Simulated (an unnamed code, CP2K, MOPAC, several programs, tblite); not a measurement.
NaOH (Cmcm) from semi-empirical methods to plane-wave DFT

NaOH (Cmcm) from a database structure, relaxed with r2SCAN+rVV10 in the unnamed code, was computed with several methods. Space group Cmcm (No. 63), orthorhombic; a = 3.367 Å, b = 10.852 Å, c = 3.356 Å in the conventional setting, 10.22 Å³ an atom. Na has 5 O at 2.28–2.40 Å; H has 1 O at 0.96 Å; O has 1 H at 0.96 Å and 5 Na at 2.28–2.40 Å. Spin-unpolarised throughout; all numbers are computed.

```
Na H O
1.0
     1.68374   -5.42595    0.00000
     1.68374    5.42595    0.00000
     0.00000    0.00000    3.35578
Na H O
2 2 2
Cartesian
  1.6837 1.7329 0.8389
  1.6837 -1.7329 2.5168
  1.6837 4.9734 0.8389
  1.6837 -4.9734 2.5168
  1.6837 -4.0110 2.5168
  1.6837 4.0110 0.8389
```

Gaps and times are for a single point on this cell; volume and bulk modulus come from each method's own relaxation or energy curve at fixed shape, which is too stiff where a cell has free coordinates or axes. Times are rough, from shared hosts (Arm Neoverse V2), and each method has its own mesh and cell size. A dagger marks a closed or tiny gap in a crystal that DFT finds insulating: a failure of the method or a wrong SCF state. A double dagger marks a value from a curve with shape and coordinates held. A star marks a curve whose lowest point is an end point. PM6 (MOPAC), PM7 (MOPAC), GFN1-xTB (tblite), GFN2-xTB (tblite) treat a cluster of cells at its zone centre, which samples few k points: where these miss a band edge, the gap comes out too large for that reason alone. Gaps from k meshes are read at a limited set of points (mesh, symmetry points, PBE's band edges), so each method's own least gap may be somewhat smaller. xTB and the PM methods were fitted mostly to molecules, and can miss a solid's gap by electronvolts. Minimal bases can be far off for gaps. Curves at held shape can't give the bulk modulus of a layered or molecular crystal, so none is listed. d marks a direct gap, i an indirect one (no mark: not told apart), a dash a value that wasn't computed or didn't pass its checks.

```
                              method              kind  gap (eV)  own volume (Å³/atom)  bulk modulus (GPa)  atoms computed  processor time
light PBE (260 eV and a coarse mesh)  light plane-wave    3.12 i                     –                   –               6           1.2 s
                         PM6 (MOPAC)    semi-empirical     11.99                     –                   –             108               –
                         PM7 (MOPAC)    semi-empirical     13.59               11.41*‡                   –             108               –
                   GFN1-xTB (tblite)     tight binding      2.70                10.88‡                   –             108               –
                                 PBE         semilocal    3.19 d                     –                   –               6           6.4 s
                   GFN2-xTB (tblite)     tight binding     0.00†                     –                   –             108               –
                              r2SCAN         semilocal    3.79 d                     –                   –               6            17 s
                      PBE/SZV (CP2K)       small basis    2.27 d                     –                   –               6               –
                     PBE/DZVP (CP2K)       small basis    3.17 d                     –                   –               6               –
```

Against r2SCAN (3.79 eV) and with closed or daggered gaps left aside, the nearest gap at the points sampled is that of PBE (-0.60 eV) and the farthest that of PM7 (MOPAC) (+9.80 eV). r2SCAN is only a yardstick of convenience: semilocal gaps usually lie below measured ones, which GLLB-SC and hybrids aim to mend.

Runs without a result: GLLB-SC (GPAW) (single point).
